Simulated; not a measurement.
NaBH₄O₄ — quadrupolar parameters

The cell is a computed structure from the Materials Project (it need not be an observed phase).

```cif
data_NaBH4O4
_symmetry_space_group_name_H-M 'P2_1/c'
_symmetry_Int_Tables_number 14
_cell_length_a 6.0751
_cell_length_b 10.2921
_cell_length_c 5.8416
_cell_angle_alpha 90.000
_cell_angle_beta 112.683
_cell_angle_gamma 90.000
loop_
_atom_site_label
_atom_site_type_symbol
_atom_site_symmetry_multiplicity
_atom_site_Wyckoff_symbol
_atom_site_fract_x
_atom_site_fract_y
_atom_site_fract_z
Na Na 4 e 0.7563 0.9819 0.7470
B B 4 e 0.2755 0.9087 0.7259
H9 H 4 e 0.3843 0.0929 0.8545
H13 H 4 e 0.1348 0.8075 0.9288
H17 H 4 e 0.9723 0.8796 0.4211
H21 H 4 e 0.4958 0.7486 0.8518
O25 O 4 e 0.3288 0.0473 0.6940
O29 O 4 e 0.1420 0.9001 0.8866
O33 O 4 e 0.1409 0.8547 0.4767
O37 O 4 e 0.5101 0.8412 0.8349
```

One atom of each set is listed.

Level of theory: DFT, r2SCAN, plane waves and PAW, scalar-relativistic, 500 eV cutoff, Γ-centred 4×3×4 k-points, Fermi–Dirac smearing 0.02 eV.

C_Q = eQV_zz/h, which is 24.18 MHz for Q = 1 b and V_zz = 10²¹ V/m²; η = (V_xx − V_yy)/V_zz.

²³Na: I = 3/2, Q = 104.0 mb; ¹⁰B: I = 3, Q = 84.59 mb; 2H: I = 1, Q = 2.858 mb; ¹⁷O: I = 5/2, Q = -25.58 mb. Q values from Pyykkö, Mol. Phys. 116, 1328 (2018).

| site | atoms | first shell | V_xx, V_yy, V_zz (10²¹ V/m²) | η | C_Q (MHz) |
| --- | --- | --- | --- | --- | --- |
| Na | 4 | 6 O at 2.28–2.58 Å | 0.15, 0.56, -0.72 | 0.57 | -1.81 |
| B | 4 | 4 O at 1.46–1.49 Å | 0.012, 0.20, -0.21 | 0.89 | -0.439 |
| H9 | 4 | 1 O at 0.98 Å; also 1 O at 1.81 Å | -1.48, -1.77, 3.25 | 0.09 | 0.225 |
| H13 | 4 | 1 O at 0.99 Å; also 1 O at 1.69 Å | -1.37, -1.65, 3.01 | 0.09 | 0.208 |
| H17 | 4 | 1 O at 0.98 Å; also 1 O at 1.85 Å | -1.56, -1.85, 3.41 | 0.09 | 0.236 |
| H21 | 4 | 1 O at 0.97 Å | -2.00, -2.27, 4.28 | 0.06 | 0.295 |
| O25 | 4 | 1 H at 0.98 Å, 1 B at 1.49 Å, angle 110°; also 1 H at 1.85 Å, 2 Na at 2.44–2.58 Å | -1.18, -9.65, 10.82 | 0.78 | -6.70 |
| O29 | 4 | 1 H at 0.99 Å, 1 B at 1.46 Å, angle 108°; also 2 Na at 2.32–2.33 Å | -0.58, -10.08, 10.66 | 0.89 | -6.59 |
| O33 | 4 | 1 H at 0.98 Å, 1 B at 1.48 Å; also 1 H at 1.69 Å, 1 Na at 2.36 Å | -1.28, -10.15, 11.43 | 0.78 | -7.07 |
| O37 | 4 | 1 H at 0.97 Å, 1 B at 1.49 Å, 1 Na at 2.28 Å; also 1 H at 1.81 Å | -2.15, -11.11, 13.26 | 0.68 | -8.20 |

At H9, H13, H17 and H21 V_zz points along its bond to O (within 2°) in each case.

The run took 2.5 min of wall time (2.6 min of CPU time) and 1.6 GiB at its peak, on 1 thread of Arm Neoverse V2 (aarch64; 8 cores open to the job, memory cap 2.5 GiB, no GPU), a shared host with a load of 0.4 a core.
